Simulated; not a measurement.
# BaO2 (I4/mmm): further runs, part 2 of 2

## 3. Band structure, HF

Input file input:

```
crystal:
  lattice:
    - [-1.9008, 1.9008, 3.3893]
    - [1.9008, -1.9008, 3.3893]
    - [1.9008, 1.9008, -3.3893]
  atoms:
    - { symbol: Ba, position: [0.0, 0.0, 0.0] }
    - { symbol: O, position: [0.6093, 0.6093, 0.0] }
    - { symbol: O, position: [0.3907, 0.3907, 0.0] }
hamiltonian:
  xc: hf
  pseudopotentials: { kind: paw }
kpoints:
  mp_grid: { grid: [5, 5, 5] }
  band_path:
    path:
      - [[0.0, 0.0, 0.0], [0.0, 0.0, 0.5], [-0.1572616499, 0.1572616499, 0.5], [-0.3286308249, 0.3286308249, 0.3286308249], [0.0, 0.0, 0.0], [0.5, 0.5, -0.5], [0.3286308249, 0.6713691751, -0.3286308249], [0.0, 0.5, 0.0], [0.25, 0.25, 0.25], [0.5, 0.5, -0.1572616499], [0.5, 0.5, -0.5]]
      - [[0.0, 0.0, 0.5], [0.25, 0.25, 0.25]]
    npoints: 4
scf:
  occupations: { method: fermi_dirac, width: 0.05 }
  n_extra_bands: 7
output:
  forces: true
  stress: true
  eigenvalues: true
  fatbands: false
```

Potentials or basis: built-in PAW.

Output:

```text
Warning: output.stress: scf.convergence.dr2_threshold = 1e-7 eV (the SCF's general default) is looser than the 3e-10 eV advised for a printed stress (1e-10 eV for each atom of the cell: 3). What an SCF threshold leaves in a stress goes as its square root, and in the free energy as the threshold itself, and one threshold admits the most on a small cell: of the crystals measured, under no hybrid functional and no lock of the moments, on runs that ended without the residual-converged pass, on stresses that held no estimate of that error, the worst erred by over 100 MPa in a component at 1e-7 eV an atom and by under 5 at 1e-10. Set scf.convergence.dr2_threshold to 3e-10 eV or tighter. The threshold is an SCF's pass mark: one that does not reach it within its budget of iterations ends unconverged, or closes short of it on a stop that the run arms, and scf.convergence.dr2_threshold's page says what that costs each kind of run
Warning: output.stress: scf.exx.energy_threshold = 1e-6 eV is looser than the 3e-8 eV advised for a stress under a hybrid functional (1e-8 eV for each atom of the cell: 3). Every SCF of the exchange loop can meet its threshold on dr2 while the loop round them stops early: no threshold on dr2 bounds what that leaves in the stress. Set scf.exx.energy_threshold to 3e-8 eV or tighter. The threshold is the loop's pass mark: a loop that does not reach it within its budget of cycles ends unconverged, and scf.exx.energy_threshold's page has the law
scf.n_extra_bands = 7 over 11 filled bands (N_el = 22.0): the run solves 18 bands
GPUs: using 1 of 1 available (devices: 1).
Engine: dft, x86_64-unknown-linux-gnu
Pseudopotentials: kind: paw
Pseudopotential: Ba, paw, valence charge 10, recommended cutoff 420 eV (normal), Ba.paw
Pseudopotential: O, paw, valence charge 6, recommended cutoff 420 eV (normal), O.paw
Functional definition: HF
  exchange = exact_x
  correlation = 0
device memory: the entry about to start is reckoned to put 0.6 GiB on a device that reports 67.2 GiB free (of which the cap on the GPU budget leaves the run 18.0 GiB)
GPU FFT provider: cuFFT
GPU libraries: cuBLAS 13.8.2, cuFFT 12.4.0, cuSOLVER 12.3.4
Crystal: 3 atoms, lattice volume = 48.983 Å³
Basis set: ecut = 420 eV, 959 PW (Γ)
Bands: 18, of which v1, the nominal top of the filled ones, is band 11 counted from 1 (10 counted from 0)
Symmetry: 16 space group operations
Space group: I4/mmm (ITA 139), of the structure as read, at distance tolerance 3.7e-5 Å
k-points: 18 of 125
Non-local potential: Ba, projectors of the file, l = 0: 3, l = 1: 2, l = 2: 2, l = 3: 2
Non-local potential: O, projectors of the file, l = 0: 2, l = 1: 2, l = 2: 1
PAW form: soft (Blöchl's): semilocal exchange-correlation on the pseudo side does not see the compensation charge
PAW frozen core: Ba, regenerated for the run's functional, and the local potential with it (the file was generated under x = pbe(κ = 0.804, μ = 0.2195149727645171), c = pbe(β = 0.06672455060314922))
PAW frozen core: O, regenerated for the run's functional, and the local potential with it (the file was generated under x = pbe(κ = 0.804, μ = 0.2195149727645171), c = pbe(β = 0.06672455060314922))
PAW one-centre angular grid: Ba, 194 points (default); XC on 64 Gauss nodes
PAW one-centre angular grid: O, 110 points (default); XC on 64 Gauss nodes
Initial density: superposition of atomic densities (neutral atoms: chi_scale 0, normalization atom), corrected by the library's trained network
Initial wavefunctions: pseudopotential atomic-orbital guess
[... 81 lines left out ...]
NSCF: frozen V_eff on 46 k-points, pencils in batches of 32, up to order 80
hybrid SCF converged: 4 outer / 25 inner (+3 warm-up), last move |dexx| = 2.50e-8 eV, tail = 4.34e-9 eV
Stability not checked: this state was not tested for a lower state beside it, because the functional holds exact exchange (a hybrid, or Hartree-Fock), whose exchange loop this test does not read (fock_operator; see scf.lower_state_search)
Free energy (F): -7001.520976 eV
Frozen-core exchange: fock
Harris-Foulkes:  -7001.520976 eV  (|F-HF|=4.08e-10)
Internal energy: -7001.520976 eV  (E = F + TS)
E sigma→0 (E₀):  -7001.520976 eV
Fermi energy:    9.473961 eV
--- Per-component energies (eV) ---
  E_band       = -177.476601
  E_kinetic    = 525.289404
  E_local      = -956.314992  (includes V_loc(G=0)·N_el)
  E_nonlocal   = 143.997119
  E_hartree    = 350.487964
  E_xc         = 0.000000
  E_vxc        = 0.000000  (∫ρ·V_xc dr)
  E_exx        = -268.492060  (= α·E_x^exact, valence–valence)
  E_paw        = -5507.172032  (= ΣΔE_a)
  E_vpaw       = -54.444159  (= ΣTr[D̂ρ^β])
  E_aug_tail   = 0.004715  (compensation charges beyond the density's cutoff)
  E_ewald      = -1288.653188
  E_core_change = -0.667905  (= ΣΔE_core)
  E_smearing   = -0.000000  (= −TS)
  E_closure    = -0.000001  (closes the sum)
  Σ components = -7001.520976   (vs F -7001.520976, Δ=9.09e-13)
--- Forces (eV/Å), atoms counted from 1 ---
  atom   1  Ba    -0.00000000     0.00000000     0.00000000
  atom   2  O      0.00000000     0.00000000    -1.73712156
  atom   3  O      0.00000000     0.00000000     1.73712156
  max |Σ_I F_I| component: 8.67e-19 eV/Å
--- Stress (GPa, compression-positive) ---
        6.056896      -0.000000       0.000000
       -0.000000       6.056896      -0.000000
        0.000000       0.000000       0.291341
  P = ⅓ Tr σ = 4.1350 GPa (41.350 kbar)
--- Band table (eV; the first three rows and the last of 18) ---
  k-point 0: bands = ["-27.4976", "-22.7832", "-15.6378", "-7.8038", "-7.8038", "-7.6549", "-1.8066", "-0.8598", "-0.8598", "2.0249", "2.0249", "16.9851", "18.5481", "21.7657", "22.0287", "22.1852", "22.3360", "22.3360"]
  k-point 1: bands = ["-27.2120", "-23.0977", "-15.7537", "-8.2666", "-7.6681", "-7.5229", "-2.2174", "-1.4887", "-0.6818", "1.6325", "2.7493", "18.9518", "20.1264", "20.6456", "21.1621", "22.2047", "22.4583", "23.4752"]
  k-point 2: bands = ["-26.7966", "-23.3537", "-15.9692", "-9.2929", "-8.9547", "-7.4234", "-1.1538", "-0.6494", "-0.3172", "1.0491", "3.1042", "20.2308", "21.1353", "21.7495", "22.1536", "22.8313", "23.4452", "24.0163"]
  k-point 17: bands = ["-26.9677", "-23.2775", "-16.5948", "-8.2400", "-8.0563", "-7.1754", "-1.2315", "-1.1714", "-0.6087", "3.2111", "3.2114", "16.5793", "19.8782", "21.1839", "21.7383", "22.7073", "23.4151", "25.2644"]
```

bands.tsv:

```text
# k_distance	band_0	band_1	band_2	band_3	band_4	band_5	band_6	band_7	band_8	band_9	band_10	band_11	band_12	band_13	band_14	band_15	band_16	band_17
# fermi_ev = 9.473949
# lock_threshold_ev = 1e-6
[... 61 lines left out ...]
7.548681	-36.209292	-32.840624	-25.449443	-19.169428	-18.567259	-16.945197	-10.355031	-9.736453	-9.651657	-8.419317	-6.491824	10.730094	11.571969	11.849923	12.301722	14.164024	15.347873	15.599711
7.664545	-36.203622	-32.862615	-25.367883	-19.104916	-18.645043	-17.222977	-9.976220	-9.761765	-9.680930	-8.153868	-6.694330	10.661599	10.745964	11.667703	11.686966	15.246710	15.601141	16.466000
7.780409	-36.197823	-32.884306	-25.283799	-19.005609	-18.757255	-17.483142	-9.769656	-9.719063	-9.609079	-7.788691	-7.005532	9.879257	10.804917	11.223178	11.683394	15.602587	16.259403	17.122695
7.896274	-36.195389	-32.893206	-25.248185	-18.884069	-18.884069	-17.586798	-9.752998	-9.752998	-9.459274	-7.386965	-7.386965	9.592912	10.948656	10.948656	11.683643	15.603187	16.899286	16.899286
```

Run time: 63 s. Hardware: 1 × NVIDIA H100 80GB HBM3 with 2 threads of AMD EPYC 7R13 (Zen 3), shared host; peak memory 2.2 GiB.

What came out:

```
Free energy             : -7001.5210 eV
Pressure                : 4.1 GPa
Largest force           : 1.737 eV/Å
Band gap on the k mesh  : 12.43 eV, indirect (least direct gap 12.45 eV)
Band gap along the path : 12.25 eV, direct
```

Forces on the atoms (eV/Å):
```
Ba   0.000  0.000  0.000
O    0.000  0.000 -1.737
O    0.000  0.000  1.737
```

Levels at the corners of the path, in eV from the valence-band top:
```
point  band 9  band 10  band 11  band 12  band 13  band 14
    Γ   -4.15    -1.27    -1.27    13.69    15.26    18.48
    X   -3.46    -2.34    -0.24    16.91    17.83    18.68
    Y   -3.60    -1.54    -0.18    16.37    17.48    18.54
    S   -4.09    -0.26    -0.24    14.94    15.85    18.41
    Γ   -4.15    -1.27    -1.27    13.69    15.26    18.48
    Z   -3.81     0.00     0.00    12.25    16.91    17.12
   S1   -4.09    -0.26    -0.24    14.94    15.85    18.41
    N   -3.33    -0.45    -0.44    14.39    16.03    17.23
    P   -3.28    -1.20    -1.20    15.78    17.13    17.13
   Y1   -3.60    -1.54    -0.18    16.37    17.48    18.54
    Z   -3.81     0.00     0.00    12.25    16.91    17.12
    X   -3.46    -2.34    -0.24    16.91    17.83    18.68
    P   -3.28    -1.20    -1.20    15.78    17.13    17.13
```

Caveat: the k mesh is coarse (spacing up to 0.47 Å⁻¹), so the values aren't converged, least of all with exact exchange; the k mesh misses the band edges, so the gap on the mesh is wider than the one along the path; spin-orbit coupling is left out, which moves the levels of the heavy elements; the PAW data sets come from PBE, with cores solved anew for the run's functional, which leaves a small shift of forces and pressure; forces of over 1 eV/Å show positions far from the minimum, so gaps and moduli don't describe the material at rest; the thresholds are loose for stress.
